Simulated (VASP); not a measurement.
Crystal: LaSF.

```xyz
6
Lattice="4.0438 0.0000 0.0000 0.0000 4.0438 0.0000 0.0000 0.0000 7.0041" Properties=species:S:1:pos:R:3 pbc="T T T"
La    0.0000    2.0219    5.3928
La    2.0219    0.0000    1.6113
S     0.0000    2.0219    2.4486
S     2.0219    0.0000    4.5555
F     2.0219    2.0219    0.0000
F     0.0000    0.0000    0.0000
```

* Program: VASP 6.6.1
* Task: single point
* Functional: PBE
* Potentials or basis: VASP PAW PBE potentials, release 64 (La, S, F)
* Cutoff: 520 eV
* k mesh: 7 × 7 × 4
* Occupations: fermi-dirac, width 0.05 eV
* Spin: no spin polarisation

On this cell: pressure 0.6 GPa; largest force 0.151 eV/Å; band gap on the k mesh 1.49 eV, direct.

The same run follows on a disturbed copy (atoms moved at random, drawn with an rms of 0.05 Å):

```xyz
6
Lattice="4.0438 0.0000 0.0000 0.0000 4.0438 0.0000 0.0000 0.0000 7.0041" Properties=species:S:1:pos:R:3 pbc="T T T"
La   -0.0135    2.0406    5.3976
La    2.0413   -0.0401    1.6035
S    -0.0445    2.0140    2.4275
S     2.0160    0.0362    4.5050
F     2.0226    2.0420   -0.0599
F     0.0050   -0.0035   -0.0245
```

Problem. What changes?

Solution. The energy moves by +4.0 meV/atom; pressure 0.8 GPa; largest force 0.418 eV/Å; band gap on the k mesh 1.50 eV, direct.

Forces on the atoms (eV/Å):
```
La   0.042 -0.008 -0.416
La  -0.192  0.189  0.091
S    0.223 -0.029  0.001
S   -0.035 -0.115  0.135
F   -0.032 -0.077  0.156
F   -0.007  0.041  0.033
```

Stress tensor (GPa, compression positive):
```
 0.62 -0.04 -0.03
-0.04  0.85  0.02
-0.03  0.02  0.89
```

Caveats: spin-orbit coupling is left out, which moves the levels of the heavy elements; an odd mesh through Γ misses points on the zone boundary, where band edges often lie.

Of two timed runs behind this (PBE single point; inputs of 6 atoms), the shorter took 2.1 min of wall time and the longer 8.3 min, on one MPI rank of Intel Xeon Platinum 8488C (Sapphire Rapids). Launch command: `mpirun -np 1 vasp_std > vasp.out`. The hosts were shared, so the times are rough.
